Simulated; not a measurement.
# Cu3Sn (Fm-3m): notebook

Runs on Cu3Sn. Level: r2SCAN. Tasks: single point, equation of state.

All numbers are computed with an electronic-structure code; they aren't measurements. Logs are shortened: lines on timing, memory, paths and dates and some standing lists are left out, and cuts for length are marked.

### 1 The structure

Symmetry: Fm-3m, No. 225, cubic system. Conventional cell: a = 6.166 Å, b = 6.166 Å, c = 6.166 Å, α = 90.00°, β = 90.00°, γ = 90.00°. Sn (site symmetry m-3m) is surrounded by 8 Cu at 2.67 Å. Cu (site symmetry -43m) has 4 Sn at 2.67 Å and 4 Cu at 2.67 Å as nearest neighbours. Cu (site symmetry m-3m) has 8 Cu at 2.67 Å as nearest neighbours.

The cell comes from a database or a generator and needn't be the stable form of this composition.

### 2 Single point, r2SCAN, 13.77 Å³/atom (volume scaled by 0.94)

Input file input.yaml:

```yaml
crystal:
  lattice:
    - [0.0, 3.0200884628, 3.0200884628]
    - [3.0200884628, 0.0, 3.0200884628]
    - [3.0200884628, 3.0200884628, 0.0]
  atoms:
    - { symbol: Sn, position: [0.0, 0.0, 0.0] }
    - { symbol: Cu, position: [0.25, 0.25, 0.25] }
    - { symbol: Cu, position: [0.75, 0.75, 0.75] }
    - { symbol: Cu, position: [0.5, 0.5, 0.5] }
hamiltonian:
  xc: r2scan
  pseudopotentials: { kind: paw }
kpoints:
  mp_grid: { grid: [8, 8, 8] }
scf:
  occupations: { method: fermi_dirac, width: 0.05 }
output:
  forces: true
  stress: true
  eigenvalues: true
```

Potentials or basis: built-in PAW.

Started as:

```
> dft run input.yaml --threads 2 --pin off --max-ram 5632MiB --backend cpu --events-out ev --progress --plain --runs-dir out
```

What it wrote:

```text
Warning: RAYON_NUM_THREADS=2 ignored (pool sized by the plan → 2); use --threads N
Engine: dft, aarch64-unknown-linux-gnu
Pseudopotentials: kind: paw
Pseudopotential: Sn, paw, valence charge 14, recommended cutoff 500 eV (meta_gga), Sn.paw
Pseudopotential: Cu, paw, valence charge 19, recommended cutoff 500 eV (meta_gga), Cu.paw
Functional definition: r2SCAN
  parameter k0 = 0.174
  parameter k1 = 0.065
  parameter a1 = 4.9479
  exchange = r2scan_x(k0 = k0, k1 = k1, a1 = a1)
  correlation = r2scan_c
Crystal: 4 atoms, lattice volume = 55.092 Å³
Basis set: ecut = 500 eV, 1411 PW (Γ), exchange–correlation on 128×128×128 points (64 copies of the dense FFT grid, shifted against one another)
Bands: 43, of which v1, the nominal top of the filled ones, is band 36 counted from 1 (35 counted from 0)
Symmetry: 48 space group operations
Space group: Fm-3m (ITA 225), of the structure as read, at distance tolerance 3.8e-5 Å
k-points: 29 of 512
Non-local potential: Sn, projectors of the file, l = 0: 2, l = 1: 2, l = 2: 2, l = 3: 2
Non-local potential: Cu, projectors of the file, l = 0: 3, l = 1: 2, l = 2: 3, l = 3: 1
PAW form: soft (Blöchl's): semilocal exchange-correlation on the pseudo side does not see the compensation charge
PAW frozen core: Sn, regenerated for the run's functional (the file was generated under x = pbe(κ = 0.804, μ = 0.2195149727645171), c = pbe(β = 0.06672455060314922))
PAW frozen core: Cu, regenerated for the run's functional (the file was generated under x = pbe(κ = 0.804, μ = 0.2195149727645171), c = pbe(β = 0.06672455060314922))
PAW one-centre angular grid: Sn, 590 points (default); XC on 249 of its mesh's 2787 points in the sphere
PAW one-centre angular grid: Cu, 590 points (default); XC on 160 Gauss nodes
Initial density: superposition of atomic densities (neutral atoms: chi_scale 0, normalization atom), corrected by the library's trained network
Initial wavefunctions: pseudopotential atomic-orbital guess
Functional: x = r2scan, c = r2scan; τ floored in thin density (d = 2e-4 eV/Å³)
SCF iter   1: F=—  HF=-25932.053187 eV  |F-HF|=—  |Δ(HF+E_count)|=         —  Δρ=3.57e-2  dr2=4.08e-1  dr2_τ=4.22e-3  ethr=1.77e-3  ⟨swp⟩=6.4  Hψ=4592  notcnv=0  defer=2
preconditioner: auto → none  [insulator: Δε(μ)=0.132 eV  Ē_g=14.047 eV  σ=0.050 eV  W_gap=0.57  n_scr=14 (ndim 8)  ℏωp=34.3 eV  f_vac=0.000  D(μ)=1.27/eV (n_scr^D=8)  ε∞_Penn≈7.0]
SCF iter   2: F=—  HF=-25932.142149 eV  |F-HF|=—  |Δ(HF+E_count)|=   8.90e-2  Δρ=4.25e-2  dr2=6.20e-1  dr2_τ=3.97e-3  ethr=5.75e-4  ⟨swp⟩=2.7  Hψ=2558  notcnv=0  defer=63
SCF iter   3: F=—  HF=-25931.987101 eV  |F-HF|=—  |Δ(HF+E_count)|=   1.55e-1  Δρ=4.73e-3  dr2=7.88e-3  dr2_τ=1.55e-4  ethr=5.75e-4  ⟨swp⟩=2.0  Hψ=1975  notcnv=0  defer=63
SCF iter   4: F=—  HF=-25931.992915 eV  |F-HF|=—  |Δ(HF+E_count)|=   5.81e-3  Δρ=1.17e-2  dr2=5.40e-2  dr2_τ=1.74e-4  ethr=1.11e-5  ⟨swp⟩=2.0  Hψ=2463  notcnv=0  defer=63
SCF iter   5: F=—  HF=-25931.983697 eV  |F-HF|=—  |Δ(HF+E_count)|=   9.22e-3  Δρ=1.26e-3  dr2=7.13e-4  dr2_τ=7.90e-6  ethr=1.11e-5  ⟨swp⟩=2.1  Hψ=2155  notcnv=0  defer=63
SCF iter   6: F=—  HF=-25931.983595 eV  |F-HF|=—  |Δ(HF+E_count)|=   1.03e-4  Δρ=2.16e-4  dr2=2.62e-5  dr2_τ=1.21e-7  ethr=1.00e-6  ⟨swp⟩=1.4  Hψ=1499  notcnv=0  defer=63
SCF iter   7: F=—  HF=-25931.983598 eV  |F-HF|=—  |Δ(HF+E_count)|=   3.14e-6  Δρ=1.11e-4  dr2=3.36e-6  dr2_τ=3.21e-8  ethr=3.69e-8  ⟨swp⟩=2.0  Hψ=1775  notcnv=0  defer=63
SCF iter   8: F=-25931.983598 eV  HF=-25931.983598 eV  |F-HF|=3.42e-8  |Δ(HF+E_count)|=   3.21e-7  Δρ=1.59e-5  dr2=6.12e-8  dr2_τ=1.70e-9  ethr=1.41e-10  ⟨swp⟩=7.6  Hψ=5985  notcnv=0
SCF 1 converged in 8 iterations: F = -25931.983598 eV  dr2 = 6.12e-8
SCF converged after 8 iterations
Free energy (F): -25931.983598 eV
Harris-Foulkes:  -25931.983598 eV  (|F-HF|=3.42e-8)
Internal energy: -25931.972918 eV  (E = F + TS)
E sigma→0 (E₀):  -25931.978258 eV
Entropy (-TS):   -0.010679 eV (-2.670 meV/atom)
Fermi energy:    16.980494 eV
--- Per-component energies (eV) ---
  E_band       = -1189.105350
  E_kinetic    = 1089.698769
  E_local      = -13538.333499  (includes V_loc(G=0)·N_el)
  E_nonlocal   = 1165.761265
  E_hartree    = 6200.470529
  E_xc         = -625.155243
  E_vxc        = -477.634367  (∫ρ·V_xc dr)
  E_paw        = -9208.103155  (= ΣΔE_a)
  E_vpaw       = -1862.947044  (= ΣTr[D̂ρ^β])
  E_aug_tail   = 0.000437  (compensation charges beyond the density's cutoff)
  E_vtau       = 33.434408  (kinetic-family band-sum trace: ∫τ·v_τ [+ j·A + Jᵃ·Aᵃ] dr)
  E_ewald      = -11016.144017
  E_core_change = -0.168004  (= ΣΔE_core)
  E_smearing   = -0.010679  (= −TS)
  E_closure    = -0.000000  (closes the sum)
  Σ components = -25931.983598   (vs F -25931.983598, Δ=0.00e0)
--- Forces (eV/Å), atoms counted from 1 ---
  atom   1  Sn    -0.00000000     0.00000000     0.00000000
  atom   2  Cu     0.00000000     0.00000000     0.00000000
  atom   3  Cu    -0.00000000     0.00000000     0.00000000
  atom   4  Cu     0.00000000    -0.00000000    -0.00000000
  max |Σ_I F_I| component: 5.78e-18 eV/Å
--- Stress (GPa, compression-positive) ---
        2.867052       0.000000      -0.000000
        0.000000       2.867052      -0.000000
       -0.000000      -0.000000       2.867052
  P = ⅓ Tr σ = 2.8671 GPa (28.671 kbar)
--- Band table (eV; the first three rows and the last of 29) ---
  k-point 0: bands = ["-100.3237", "-100.3225", "-99.8385", "-56.1578", "-56.1578", "-56.1578", "-56.1520", "-56.1520", "-56.1520", "-55.6747", "-55.6747", "-55.6747", "-5.6582", "-5.6582", "-5.6582", "-5.5990", "-5.5990", "4.6170", "11.8503", "11.8503", "11.8503", "12.1766", "12.1766", "13.0061", "13.0061", "13.0061", "13.8606", "13.8606", "13.8606", "13.8690", "13.8690", "14.1219", "14.1219", "19.1434", "19.3407", "19.3407", "19.3407", "20.4632", "20.4632", "20.4632", "21.6556", "22.4232", "22.4232"]
  k-point 1: bands = ["-100.3236", "-100.3226", "-99.8385", "-56.1577", "-56.1576", "-56.1576", "-56.1522", "-56.1522", "-56.1521", "-55.6748", "-55.6747", "-55.6747", "-5.6581", "-5.6564", "-5.6564", "-5.5984", "-5.5984", "4.8202", "11.6758", "11.8299", "11.8299", "12.2712", "12.2712", "12.9799", "12.9799", "13.0057", "13.6573", "13.6998", "13.6998", "13.9779", "13.9779", "14.1085", "14.1085", "17.2804", "18.8845", "18.8845", "19.3744", "20.8882", "20.8882", "21.1878", "22.0295", "22.3130", "22.3130"]
  k-point 2: bands = ["-100.3235", "-100.3227", "-99.8385", "-56.1572", "-56.1570", "-56.1570", "-56.1529", "-56.1529", "-56.1525", "-55.6749", "-55.6746", "-55.6746", "-5.6581", "-5.6525", "-5.6525", "-5.5968", "-5.5968", "5.4145", "11.0300", "11.8285", "11.8285", "12.4595", "12.4595", "12.8502", "12.9205", "12.9205", "13.3388", "13.5004", "13.5004", "14.0094", "14.0094", "14.1078", "14.1078", "15.6122", "18.4211", "18.4211", "19.0140", "20.4070", "20.4070", "21.3599", "22.9898", "23.4096", "23.4096"]
  k-point 28: bands = ["-100.3231", "-100.3231", "-99.8385", "-56.1598", "-56.1586", "-56.1551", "-56.1551", "-56.1506", "-56.1506", "-55.6749", "-55.6749", "-55.6743", "-5.6540", "-5.6540", "-5.6339", "-5.6043", "-5.5892", "7.8797", "10.4929", "10.4929", "11.3618", "12.4357", "12.7251", "12.7251", "12.8411", "13.0411", "13.0411", "13.4033", "13.4323", "14.0404", "14.0404", "14.0755", "14.1333", "14.2824", "14.2824", "14.3244", "21.1304", "21.2873", "21.8388", "21.8388", "28.1440", "28.1440", "28.7440"]
```

Wall time 4.6 s (2 threads of Arm Neoverse V2, shared host); peak memory 0.52 GiB.

Results:

```
Free energy            : -25931.9836 eV
Pressure               : 2.9 GPa
Band gap on the k mesh : none (metal or under the smearing width)
```

Caveat: the PAW data sets come from PBE, with cores solved anew for the run's functional, which leaves a small shift of forces and pressure.

### 3 Single point, r2SCAN, 14.07 Å³/atom (volume scaled by 0.96)

input.yaml: that of step 2 with these lines changed.

```diff
@@ -2,5 +2,5 @@
   lattice:
-    - [0.0, 3.0200884628, 3.0200884628]
-    - [3.0200884628, 0.0, 3.0200884628]
-    - [3.0200884628, 3.0200884628, 0.0]
+    - [0.0, 3.0413573922, 3.0413573922]
+    - [3.0413573922, 0.0, 3.0413573922]
+    - [3.0413573922, 3.0413573922, 0.0]
   atoms:
```

Potentials or basis: built-in PAW.

Started as:

```
> dft run input.yaml --threads 2 --pin off --max-ram 5632MiB --backend cpu --events-out ev --progress --plain --runs-dir out
```

Run time: 4.9 s. Hardware: 2 threads of Arm Neoverse V2, shared host; peak memory 0.53 GiB.

It converged, with:

```yaml
Free_energy: -25931.9941 eV
Pressure: 0.1 GPa
Band_gap_on_the_k_mesh: none (metal or under the smearing width)
```

Caveat: the PAW data sets come from PBE, with cores solved anew for the run's functional, which leaves a small shift of forces and pressure.

### 4 Single point, r2SCAN, 14.36 Å³/atom (volume scaled by 0.98)

input.yaml: that of step 3 with these lines changed.

```diff
@@ -2,5 +2,5 @@
   lattice:
-    - [0.0, 3.0413573922, 3.0413573922]
-    - [3.0413573922, 0.0, 3.0413573922]
-    - [3.0413573922, 3.0413573922, 0.0]
+    - [0.0, 3.0623329336, 3.0623329336]
+    - [3.0623329336, 0.0, 3.0623329336]
+    - [3.0623329336, 3.0623329336, 0.0]
   atoms:
@@ -21 +21,5 @@
   eigenvalues: true
+  write_density: true
+  write_potential: true
+  elf: true
+  volumetric_format: npy
```

Started as:

```
> dft run input.yaml --threads 2 --pin off --max-ram 5632MiB --backend cpu --events-out ev --progress --plain --runs-dir out
```

Run time: 5.9 s. Hardware: 2 threads of Arm Neoverse V2, shared host; peak memory 0.53 GiB.

It converged, with:

```
Free energy            : -25931.9856 eV
Pressure               : -2.4 GPa
Band gap on the k mesh : none (metal or under the smearing width)
```

Caveat: the PAW data sets come from PBE, with cores solved anew for the run's functional, which leaves a small shift of forces and pressure.

### 5 Single point, r2SCAN, 14.65 Å³/atom

input.yaml: that of step 4 with these lines changed.

```diff
@@ -2,5 +2,5 @@
   lattice:
-    - [0.0, 3.0623329336, 3.0623329336]
-    - [3.0623329336, 0.0, 3.0623329336]
-    - [3.0623329336, 3.0623329336, 0.0]
+    - [0.0, 3.083025, 3.083025]
+    - [3.083025, 0.0, 3.083025]
+    - [3.083025, 3.083025, 0.0]
   atoms:
@@ -21,5 +21 @@
   eigenvalues: true
-  write_density: true
-  write_potential: true
-  elf: true
-  volumetric_format: npy
```

Started as:

```
> dft run input.yaml --threads 2 --pin off --max-ram 5632MiB --backend cpu --events-out ev --progress --plain --runs-dir out
```

Wall time 5 s (2 threads of Arm Neoverse V2, shared host); peak memory 0.53 GiB.

The run converged. Its results:

* Free energy: -25931.9602 eV
* Pressure: -4.5 GPa
* Band gap on the k mesh: none (metal or under the smearing width)

Caveat: the PAW data sets come from PBE, with cores solved anew for the run's functional, which leaves a small shift of forces and pressure.

### 6 Single point, r2SCAN, 14.95 Å³/atom (volume scaled by 1.02)

input.yaml: that of step 5 with these lines changed.

```diff
@@ -2,5 +2,5 @@
   lattice:
-    - [0.0, 3.083025, 3.083025]
-    - [3.083025, 0.0, 3.083025]
-    - [3.083025, 3.083025, 0.0]
+    - [0.0, 3.1034429791, 3.1034429791]
+    - [3.1034429791, 0.0, 3.1034429791]
+    - [3.1034429791, 3.1034429791, 0.0]
   atoms:
@@ -21 +21,5 @@
   eigenvalues: true
+  write_density: true
+  write_potential: true
+  elf: true
+  volumetric_format: npy
```

Potentials or basis: built-in PAW.

Started as:

```
> dft run input.yaml --threads 2 --pin off --max-ram 5632MiB --backend cpu --events-out ev --progress --plain --runs-dir out
```

Run time: 6.4 s. Hardware: 2 threads of Arm Neoverse V2, shared host; peak memory 0.6 GiB.

Results (log left out):

| Property | Result |
| --- | --- |
| Free energy | -25931.9200 eV |
| Pressure | -6.4 GPa |
| Band gap on the k mesh | none (metal or under the smearing width) |

Caveat: the PAW data sets come from PBE, with cores solved anew for the run's functional, which leaves a small shift of forces and pressure.

### 7 Single point, r2SCAN, 15.24 Å³/atom (volume scaled by 1.04)

input.yaml: that of step 6 with these lines changed.

```diff
@@ -2,5 +2,5 @@
   lattice:
-    - [0.0, 3.1034429791, 3.1034429791]
-    - [3.1034429791, 0.0, 3.1034429791]
-    - [3.1034429791, 3.1034429791, 0.0]
+    - [0.0, 3.123595771, 3.123595771]
+    - [3.123595771, 0.0, 3.123595771]
+    - [3.123595771, 3.123595771, 0.0]
   atoms:
```

Started as:

```
> dft run input.yaml --threads 2 --pin off --max-ram 5632MiB --backend cpu --events-out ev --progress --plain --runs-dir out
```

Wall time 6.7 s (2 threads of Arm Neoverse V2, shared host); peak memory 0.6 GiB.

Results (log left out):

```
Free energy            : -25931.8670 eV
Pressure               : -8.1 GPa
Band gap on the k mesh : none (metal or under the smearing width)
```

Caveat: the PAW data sets come from PBE, with cores solved anew for the run's functional, which leaves a small shift of forces and pressure.

### 8 Single point, r2SCAN, 15.53 Å³/atom (volume scaled by 1.06)

input.yaml: that of step 7 with these lines changed.

```diff
@@ -2,5 +2,5 @@
   lattice:
-    - [0.0, 3.123595771, 3.123595771]
-    - [3.123595771, 0.0, 3.123595771]
-    - [3.123595771, 3.123595771, 0.0]
+    - [0.0, 3.1434918218, 3.1434918218]
+    - [3.1434918218, 0.0, 3.1434918218]
+    - [3.1434918218, 3.1434918218, 0.0]
   atoms:
@@ -21,5 +21 @@
   eigenvalues: true
-  write_density: true
-  write_potential: true
-  elf: true
-  volumetric_format: npy
```

Started as:

```
> dft run input.yaml --threads 2 --pin off --max-ram 5632MiB --backend cpu --events-out ev --progress --plain --runs-dir out
```

Wall time 5.5 s (2 threads of Arm Neoverse V2, shared host); peak memory 0.6 GiB.

The run converged. Its results:

```yaml
Free_energy: -25931.8026 eV
Pressure: -9.5 GPa
Band_gap_on_the_k_mesh: none (metal or under the smearing width)
```

Caveat: the PAW data sets come from PBE, with cores solved anew for the run's functional, which leaves a small shift of forces and pressure.

### 9 Equation of state, r2SCAN

Potentials or basis: built-in PAW.

No new run: the results of the series are fitted here.

What came out:

* Equilibrium volume: 14.07 Å³/atom
* Bulk modulus: 125 GPa
* Pressure derivative of the bulk modulus: 5.3

Energy against volume, from the lowest point:
```csv
volume (Å³/atom),energy (meV/atom)
13.773,2.64
14.066,0.00
14.359,2.14
14.652,8.49
14.945,18.53
15.238,31.79
15.531,47.90
```

Caveat: the PAW data sets were made with another functional, which shifts forces and pressure a little.
